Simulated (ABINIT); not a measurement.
TiAs:

```
CELL_PARAMETERS angstrom
3.68019 0.00000 0.00000
-1.84009 3.18714 0.00000
0.00000 0.00000 6.02367
ATOMIC_POSITIONS crystal
As 0.33333 0.66667 0.25000
As 0.66667 0.33333 0.75000
Ti 0.00000 0.00000 0.00000
Ti 0.00000 0.00000 0.50000
```

The cell is a database's computed one.

```yaml
Program: ABINIT 10.8.3 (patched build)
Task: relaxation of cell and atoms
Functional: LDA
Potentials_or_basis: PseudoDojo NC SR LDA v0.4.1 standard
Cutoff: 1143 eV
k_mesh: 6 × 6 × 4
Occupations: fermi-dirac, width 0.05 eV
Spin: no spin polarisation
```

At the start: pressure -6.9 GPa; volume 17.66 Å³/atom.

Question: Where does the relaxation end?

Answer: Over 9 steps the energy falls by 23.8 meV/atom and the volume is 16.65 Å³/atom (-5.7 %); space group P6_3/mmc (No. 194, to 0.05 Å).

The path:
```tsv
step	energy change (eV)	largest force (eV/Å)	pressure (GPa)	volume (Å³)
1	0.0000	0.0000	-6.86	70.65
2	-0.0528	0.0000	-4.49	69.18
3	-0.0894	0.0000	0.46	66.54
4	-0.0906	0.0000	0.11	66.69
5	-0.0937	0.0000	-0.42	66.88
6	-0.0949	0.0000	-0.33	66.77
7	-0.0951	0.0000	-0.08	66.63
8	-0.0952	0.0000	-0.01	66.60
9	-0.0952	0.0000	0.00	66.59
```

Final structure:
```
CELL_PARAMETERS angstrom
3.57803 0.00000 0.00000
-1.78901 3.09866 0.00000
0.00000 0.00000 6.00644
ATOMIC_POSITIONS crystal
As 0.33333 0.66667 0.25000
As 0.66667 0.33333 0.75000
Ti 0.00000 0.00000 0.00000
Ti 0.00000 0.00000 0.50000
```

Timing: a run of the LDA cell relaxation behind this (4 atoms in its input) took 13 min of wall time on 4 MPI ranks of Arm Neoverse V1. Command: `mpirun --bind-to none -np 4 abinit run.abi > log 2>&1`. The host was shared, so the time is rough.
